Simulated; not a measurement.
Runs of the program on AgI. It takes space group F-43m (No. 216, cubic). Conventional cell: a = 6.473 Å, b = 6.473 Å, c = 6.473 Å, α = 90.00°, β = 90.00°, γ = 90.00°. I (site symmetry -43m) is surrounded by 4 Ag at 2.80 Å. Ag (site symmetry -43m) has 4 I at 2.80 Å as nearest neighbours. Measurements of this composition are mostly on another form, of space group No. 229.

```tsv
U	gap on the mesh (eV)	pressure (GPa)
Ag d U = 2 eV	1.59	2.5
Ag d U = 5 eV	1.87	2.9
Ag d U = 8 eV	2.05	3.2
Ag d U = 3 eV	(a)	(c)
Ag d U = 4 eV	(b)	2.8
Ag d U = 6 eV	1.93	3.0
```

Alike in all rows: task density of states; level PBE+U; potentials or basis built-in PAW; no spin polarisation; cell as given; k mesh 7 × 7 × 7; cutoff (eV) 420; smearing fermi-dirac 0.05 eV.

Task: Estimate the missing entries.

Result: (a) 1.70; (b) 1.79; (c) 2.6.

Caveats: odd divisions of the mesh miss points on the zone boundary, where band edges often lie, so the gap on the mesh can be too wide; spin-orbit coupling is left out, which moves the levels of the heavy elements; the density of states is complete only up to the lowest level of the last band computed.

A k mesh can miss the band edges, and the runs leave out spin-orbit coupling on Ag, I.

Time and hardware: 6 timed runs behind this (inputs of 2 atoms) took 4.3 to 4.5 s of wall time each (median 4.3 s), on 2 threads of Arm Neoverse V2. Launch command: `dft run input.yaml --threads 2 --pin off --max-ram 5632MiB --backend cpu --events-out ev --progress --plain --runs-dir out`. The hosts were shared, so the times are rough. The program was a development build.
